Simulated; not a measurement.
Ac:

```
Ac
1.0
     0.00000    2.65550    2.65550
     2.65550    0.00000    2.65550
     2.65550    2.65550    0.00000
Ac
1
Direct
  0.00000 0.00000 0.00000
```

```yaml
Program: an electronic-structure code
Task: relaxation of cell and atoms
Functional: PBE
Dispersion: D4
Potentials_or_basis: all-electron LAPW, scalar-relativistic
Basis_error_allowed: 0.001 eV/atom
k_mesh: 9 × 9 × 9
Occupations: fermi-dirac, width 0.1 eV
Spin: no spin polarisation
Hubbard_terms: Ac f U = 5 eV
```

At the start: volume 37.45 Å³/atom.

Task: How do energy, volume and symmetry change on relaxing?

Result: Over 4 steps the energy falls by 46.0 meV/atom and the volume is 41.49 Å³/atom (+10.8 %); space group Fm-3m (No. 225, to 0.05 Å).

The path:
```csv
step,energy change (eV),largest force (eV/Å),volume (Å³)
1,0.0000,0.0000,37.45
2,-0.0455,0.0000,41.10
3,-0.0460,0.0000,41.49
4,-0.0460,0.0000,41.49
```

Final structure:
```xyz
1
Lattice="0.0000 2.7477 2.7477 2.7477 0.0000 2.7477 2.7477 2.7477 0.0000" Properties=species:S:1:pos:R:3 pbc="T T T"
Ac    0.0000    0.0000    0.0000
```

Caveat: U is the effective U less J, on atomic orbitals that reach past the spheres; the volume moved by +11 % from the deposited cell, more than functionals usually miss; U without spin polarisation on a metal has little footing; pairwise dispersion overbinds metals, which lowers pressure and volume; the U is typed as a test and isn't derived for this compound.

Cost: the PBE+D4+U cell relaxation behind this took 6 s (wall time) on 2 threads of Intel Xeon 6975P-C (Granite Rapids), with a peak memory of 0.31 GiB. Command: `dft run input.yaml --threads 2 --pin off --max-ram 5120MiB --backend cpu --events-out ev --progress --plain --runs-dir out`. The host was shared with other jobs. The program was a development build.
